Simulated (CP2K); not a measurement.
# TlI (Pm-3m) in CP2K: relaxation of the atoms with revPBE+D3(BJ)

Aim: the relaxation of the atoms of TlI with revPBE+D3(BJ).

All numbers are computed with CP2K 2026.2; they aren't measurements. Logs are shortened: lines on timing, memory, paths and dates and some standing lists are left out, and cuts for length are marked.

### 1 The undisturbed crystal

It takes space group Pm-3m (No. 221, cubic). Conventional cell: a = 4.198 Å, b = 4.198 Å, c = 4.198 Å, α = 90.00°, β = 90.00°, γ = 90.00°. Around Tl (site symmetry m-3m) lie 8 I at 3.64 Å. Around I (site symmetry m-3m) lie 8 Tl at 3.64 Å.

### 2 Relaxation of the atoms, revPBE+D3(BJ) (atoms moved at random, drawn with an rms of 0.05 Å)

tli_relax.inp

```
&GLOBAL
  PROJECT tli_relax
  RUN_TYPE GEO_OPT
  PRINT_LEVEL LOW
&END GLOBAL
&FORCE_EVAL
  METHOD QS
  STRESS_TENSOR ANALYTICAL
  &DFT
    BASIS_SET_FILE_NAME BASIS_MOLOPT_UZH
    POTENTIAL_FILE_NAME POTENTIAL_UZH
    &MGRID
      CUTOFF 450
      REL_CUTOFF 60
      NGRIDS 5
    &END MGRID
    &QS
      METHOD GPW
      EPS_DEFAULT 1.0E-10
      EXTRAPOLATION USE_PREV_P
    &END QS
    &KPOINTS
      SCHEME MONKHORST-PACK 6 6 6
      GAMMA_CENTERED T
    &END KPOINTS
    &SCF
      SCF_GUESS ATOMIC
      EPS_SCF 1.0E-6
      MAX_SCF 100
      ADDED_MOS 10
      CHOLESKY OFF
      EPS_EIGVAL 1.0E-7
      &DIAGONALIZATION ON
        ALGORITHM STANDARD
      &END DIAGONALIZATION
      &MIXING ON
        METHOD BROYDEN_MIXING
        ALPHA 0.4
        BETA 1.5
        NBUFFER 8
      &END MIXING
      &SMEAR ON
        METHOD GAUSSIAN
        SIGMA [eV] 0.01
      &END SMEAR
    &END SCF
    &XC
      &XC_FUNCTIONAL
        &GGA_X_PBE_R
        &END GGA_X_PBE_R
        &GGA_C_PBE
        &END GGA_C_PBE
      &END XC_FUNCTIONAL
      &VDW_POTENTIAL
        POTENTIAL_TYPE PAIR_POTENTIAL
        &PAIR_POTENTIAL
          TYPE DFTD3(BJ)
          REFERENCE_FUNCTIONAL revPBE
          PARAMETER_FILE_NAME dftd3.dat
          R_CUTOFF 20
        &END PAIR_POTENTIAL
      &END VDW_POTENTIAL
    &END XC
    &PRINT
      &KPOINTS ON
      &END KPOINTS
      &MULLIKEN ON
        &EACH
          GEO_OPT 0
        &END EACH
        ADD_LAST NUMERIC
      &END MULLIKEN
      &MO ON
        ENERGIES T
        OCCUPATION_NUMBERS T
        &EACH
          QS_SCF 0
          GEO_OPT 0
        &END EACH
        ADD_LAST NUMERIC
      &END MO
    &END PRINT
  &END DFT
  &SUBSYS
    &CELL
      ABC 4.1980000000 4.1980000000 4.1980000000
      ALPHA_BETA_GAMMA 90.0000000000 90.0000000000 90.0000000000
      PERIODIC XYZ
    &END CELL
    &COORD
      SCALED
      Tl  -0.0029910000 0.0024250000 0.0052220000
      I   0.5145860000 0.4999220000 0.4921870000
    &END COORD
    &KIND Tl
      BASIS_SET TZVP-MOLOPT-PBE-GTH-q13
      POTENTIAL GTH-PBE-q13
    &END KIND
    &KIND I
      BASIS_SET TZVP-MOLOPT-PBE-GTH-q7
      POTENTIAL GTH-PBE-q7
    &END KIND
    &PRINT
      &ATOMIC_COORDINATES ON
      &END ATOMIC_COORDINATES
      &CELL ON
      &END CELL
      &SYMMETRY ON
      &END SYMMETRY
    &END PRINT
  &END SUBSYS
  &PRINT
    &FORCES ON
    &END FORCES
    &STRESS_TENSOR ON
    &END STRESS_TENSOR
  &END PRINT
&END FORCE_EVAL
&MOTION
  &GEO_OPT
    OPTIMIZER BFGS
    MAX_ITER 40
    MAX_FORCE [eV*angstrom^-1] 0.03
    RMS_FORCE [eV*angstrom^-1] 0.03
    MAX_DR 1.0E-2
    RMS_DR 1.0E-2
  &END GEO_OPT
  &PRINT
    &TRAJECTORY ON
    &END TRAJECTORY
    &CELL ON
    &END CELL
    &FORCES ON
    &END FORCES
    &STRESS ON
    &END STRESS
    &RESTART OFF
    &END RESTART
    &RESTART_HISTORY OFF
    &END RESTART_HISTORY
  &END PRINT
&END MOTION
```

Potentials or basis: POTENTIAL_UZH Tl GTH-PBE-q13, I GTH-PBE-q7; TZVP-MOLOPT-PBE-GTH basis.

The run is started by

```console
$ OMP_NUM_THREADS=1 cp2k.psmp -i tli_relax.inp -o tli_relax.out
```

tli_relax.out:

```text

 CP2K| version string:                                       CP2K version 2026.2
 CP2K| Input file name                                             tli_relax.inp

 GLOBAL| Force Environment number                                              1
 GLOBAL| Basis set file name                                    BASIS_MOLOPT_UZH
 GLOBAL| Potential file name                                       POTENTIAL_UZH
 GLOBAL| MM Potential file name                                     MM_POTENTIAL
 GLOBAL| Coordinate file name                                      __STD_INPUT__
 GLOBAL| Method name                                                        CP2K
 GLOBAL| Project name                                                  tli_relax
 GLOBAL| Run type                                                        GEO_OPT
 GLOBAL| FFT library                                                       FFTW3
 GLOBAL| Diagonalization library                                       ScaLAPACK
 GLOBAL| Cholesky decomposition library                                ScaLAPACK
 GLOBAL| DGEMM library                                                      BLAS
 GLOBAL| Direct generalized diagonalization requested                          F
 GLOBAL| Matrix multiplication library                                 ScaLAPACK
 GLOBAL| Global print level                                                  LOW
 GLOBAL| Total number of message passing processes                             1
 GLOBAL| Number of threads for this process                                    1
 GLOBAL| CPU model name                          Intel(R) Xeon(R) Platinum 8488C

 CELL| Volume [angstrom^3]:                                            73.982210
 CELL| Vector a [angstrom]:       4.198     0.000     0.000   |a| =     4.198000
 CELL| Vector b [angstrom]:       0.000     4.198     0.000   |b| =     4.198000
 CELL| Vector c [angstrom]:       0.000     0.000     4.198   |c| =     4.198000
 CELL| Angle (b,c), alpha [degree]:                                    90.000000
 CELL| Angle (a,c), beta  [degree]:                                    90.000000
 CELL| Angle (a,b), gamma [degree]:                                    90.000000
 CELL| Numerically orthorhombic:                                             YES
 CELL| Periodicity                                                           XYZ

 CELL_REF| Volume [angstrom^3]:                                        73.982210
 CELL_REF| Vector a [angstrom     4.198     0.000     0.000   |a| =     4.198000
 CELL_REF| Vector b [angstrom     0.000     4.198     0.000   |b| =     4.198000
 CELL_REF| Vector c [angstrom     0.000     0.000     4.198   |c| =     4.198000
 CELL_REF| Angle (b,c), alpha [degree]:                                90.000000
 CELL_REF| Angle (a,c), beta  [degree]:                                90.000000
 CELL_REF| Angle (a,b), gamma [degree]:                                90.000000
 CELL_REF| Numerically orthorhombic:                                         YES
 CELL_REF| Periodicity                                                       XYZ

[... 8 lines left out ...]
 TOTAL NUMBERS AND MAXIMUM NUMBERS

  Total number of            - Atomic kinds:                                   2
                             - Atoms:                                          2
                             - Shell sets:                                     2
                             - Shells:                                        17
                             - Primitive Cartesian functions:                 10
                             - Cartesian basis functions:                     58
                             - Spherical basis functions:                     51

  Maximum angular momentum of- Orbital basis functions:                        3
                             - Local part of the GTH pseudopotential:          0
                             - Non-local part of the GTH pseudopotential:      4

 MODULE QUICKSTEP: ATOMIC COORDINATES IN ANGSTROM

   Atom Kind Element         X             Y             Z       Z(eff)     Mass
      1    1 Tl   81     -0.012556      0.010180      0.021922  13.0000 204.3833
      2    2 I    53      2.160232      2.098673      2.066201   7.0000 126.9045

 Crystal Symmetry Information
       International Symbol:                                                  P1
       Point Group Symbol:                                                     1
       Schoenflies Symbol:                                                  C1^1
       Number of Symmetry Operations:                                          1

 SCF PARAMETERS         Density guess:                                    ATOMIC
                        --------------------------------------------------------
                        max_scf:                                             100
[... 7 lines left out ...]
                        --------------------------------------------------------
                        level_shift [a.u.]:                             0.000000
                        added MOs                                        10    0
[... 135 lines left out ...]
 STRESS|      z       -2.67483381223E+02   3.89638101541E+01   2.77364712744E+03
 STRESS| 1/3 Trace                                             2.77198064600E+03
 STRESS| Determinant                                           2.10909826183E+10

 STRESS| Eigenvectors and eigenvalues of the analytical stress tensor [bar]
 STRESS|                        1                   2                   3
 STRESS| Eigenvalues   2.50773552815E+03   2.75098286732E+03   3.05722354253E+03
 STRESS|      x           0.707201358146      0.127140160501      0.695486605639
 STRESS|      y           0.036119984875      0.975916511459     -0.215133236283
 STRESS|      z           0.706088936133     -0.177263482558     -0.685577181667

 OPT| **************************************************************************
 OPT| Step number                                                              0
 OPT| Optimization method                                                   BFGS
 OPT| Total energy [hartree]                                      -61.4956773803
 OPT| **************************************************************************

 --------------------------
 OPTIMIZATION STEP:      1
 --------------------------

 Extrapolation method: previous_p

 Number of electrons:                                                         20
 Number of occupied orbitals:                                                 10
 Number of molecular orbitals:                                                20

 Number of orbital functions:                                                 51
 Number of independent orbital functions:                                     51
[... 40 lines left out ...]
  Total energy:                                               -61.49568817136605
  Total energy (extrapolated to sigma->0):                    -61.49568817136605

 ENERGY| Total FORCE_EVAL ( QS ) energy [hartree]            -61.495687548277871

 FORCES| Atomic forces [hartree/bohr]
 FORCES|   Atom     x               y               z               |f|
 FORCES|      1  5.27915103E-04 -6.72832497E-05 -3.85898291E-04   6.57372712E-04
 FORCES|      2 -5.38065618E-04  7.74583124E-05  4.00080012E-04   6.74965492E-04
 FORCES| Sum    -1.01505156E-05  1.01750627E-05  1.41817216E-05
 FORCES| Total atomic force                                       2.01912381E-05

 STRESS| Analytical stress tensor [bar]
 STRESS|                        x                   y                   z
 STRESS|      x        2.72721208294E+03  -4.37834273419E+01  -2.25221810892E+02
 STRESS|      y       -4.37834273419E+01   2.71600671220E+03   3.27264986065E+01
 STRESS|      z       -2.25221810892E+02   3.27264986065E+01   2.72433960978E+03
 STRESS| 1/3 Trace                                             2.72251946830E+03
 STRESS| Determinant                                           2.00342605589E+10

 STRESS| Eigenvectors and eigenvalues of the analytical stress tensor [bar]
 STRESS|                        1                   2                   3
 STRESS| Eigenvalues   2.50027006170E+03   2.70441316897E+03   2.96287517423E+03
 STRESS|      x           0.707482313327      0.126175603538      0.695376511971
 STRESS|      y           0.036517037486      0.976092911520     -0.214264168852
 STRESS|      z           0.705786994994     -0.176981199997     -0.685960911820

 OPT| **************************************************************************
 OPT| Step number                                                              1
 OPT| Optimization method                                                   BFGS
 OPT| Total energy [hartree]                                      -61.4956875483
 OPT| Effective energy change [hartree]                            -0.0000101680
 OPT| Predicted energy change [hartree]                            -0.0000052927
 OPT| Scaling factor                                                0.0000000000
 OPT| Step size                                                     0.0058560431
 OPT| Trust radius                                                  0.4724315332
 OPT| Decrease in energy                                                     YES
 OPT|
 OPT| Maximum step size                                             0.0058560431
 OPT| Convergence limit for maximum step size                       0.0100000000
 OPT| Maximum step size is converged                                         YES
 OPT|
 OPT| RMS step size                                                 0.0042002621
 OPT| Convergence limit for RMS step size                           0.0100000000
 OPT| RMS step size is converged                                             YES
 OPT|
 OPT| Maximum gradient                                              0.0005380656
 OPT| Convergence limit for maximum gradient                        0.0005834072
 OPT| Maximum gradient is converged                                          YES
 OPT|
 OPT| RMS gradient                                                  0.0003846464
 OPT| Convergence limit for RMS gradient                            0.0005834072
 OPT| RMS gradient is converged                                              YES
 OPT| **************************************************************************

 *******************************************************************************
 ***                    GEOMETRY OPTIMIZATION COMPLETED                      ***
 *******************************************************************************

 write_final_structure: Optimization converged, writing XYZ file gladly:
  tli_relax-FINAL-1_1.xyz

 write_final_structure: Optimization converged, writing CIF file gladly:
  tli_relax-FINAL-1_1.cif

 write_final_structure: Done!

                    Reevaluating energy at the minimum

 Extrapolation method: previous_p

 Number of electrons:                                                         20
 Number of occupied orbitals:                                                 10
 Number of molecular orbitals:                                                20

 Number of orbital functions:                                                 51
 Number of independent orbital functions:                                     51
[... 398 lines left out ...]
 MO|     19               0.617411              16.800621               0.000000
 MO|     20               0.664744              18.088615               0.000000
 MO| Sum:                                                              20.000000
 MO| E(Fermi):            0.173011 a.u.          4.707865 eV
 MO| Band gap:            0.121837 a.u.          3.315365 eV

 [... the levels of further k-points ...]

 !-----------------------------------------------------------------------------!
                     Mulliken Population Analysis

 #  Atom  Element  Kind  Atomic population                           Net charge
       1     Tl       1         12.675934                              0.324066
       2     I        2          7.324066                             -0.324066
 # Total charge                             20.000000                 -0.000000

 !-----------------------------------------------------------------------------!

 ENERGY| Total FORCE_EVAL ( QS ) energy [hartree]            -61.495687548277942
```

Wall time 74 s (1 thread of Intel Xeon Platinum 8488C (Sapphire Rapids), shared host); peak memory 0.39 GiB.

Results:

| Item | Value |
| --- | --- |
| Free energy | -1673.3828 eV |
| Energy gained by relaxing | 0.1 meV/atom |
| Ionic steps | 3 |
| Pressure after relaxing | 0.3 GPa |
| Largest force after relaxing | 0.035 eV/Å |
| Band gap on the k mesh | 1.71 eV, indirect (least direct gap 2.07 eV) |
| Mulliken charges | Tl +0.32; I -0.32 e |

Forces in eV/Å, atoms in the order of the input:
```
Tl   0.027 -0.003 -0.020
I   -0.028  0.004  0.021
```

The path:
| step | energy change (eV) | largest force (eV/Å) |
| --- | --- | --- |
| 1 | 0.0000 | 0.0377 |
| 2 | -0.0003 | 0.0347 |
| 3 | -0.0003 | 0.0347 |

Final structure:
```xyz
2
Lattice="4.1980 0.0000 0.0000 0.0000 4.1980 0.0000 0.0000 0.0000 4.1980" Properties=species:S:1:pos:R:3 pbc="T T T"
Tl   -0.0095    0.0098    0.0197
I     2.1571    2.0991    2.0685
```

Levels at points of the mesh, in eV from the valence-band top:
| k point | band 8 | band 9 | band 10 | band 11 | band 12 | band 13 |
| --- | --- | --- | --- | --- | --- | --- |
| (0.00, 0.00, 0.00) | -0.99 | -0.99 | -0.98 | 5.99 | 6.07 | 6.54 |
| (0.00, 0.00, 0.50) | -0.39 | -0.39 | -0.07 | 2.00 | 4.82 | 4.83 |
| (0.00, 0.50, 0.00) | -0.40 | -0.39 | -0.06 | 2.00 | 4.82 | 4.82 |
| (0.00, 0.50, 0.50) | -2.79 | -2.78 | -0.24 | 4.88 | 4.88 | 6.16 |
| (0.50, 0.00, 0.00) | -0.39 | -0.39 | -0.07 | 2.00 | 4.82 | 4.83 |
| (0.50, 0.00, 0.50) | -2.79 | -2.77 | -0.24 | 4.86 | 4.87 | 6.15 |
| (0.50, 0.50, 0.00) | -2.79 | -2.78 | -0.24 | 4.87 | 4.87 | 6.16 |
| (0.50, 0.50, 0.50) | -1.78 | -1.77 | -1.76 | 1.71 | 1.72 | 1.73 |

Caveat: Mulliken charges move with the basis; the potentials were made for another functional, which shifts forces and pressure; spin-orbit coupling is left out, which as a rule narrows the gap of such compounds by several tenths of an eV; the basis of atomic orbitals isn't converged, which shifts pressures, moduli and gaps. A k mesh can miss the band edges.
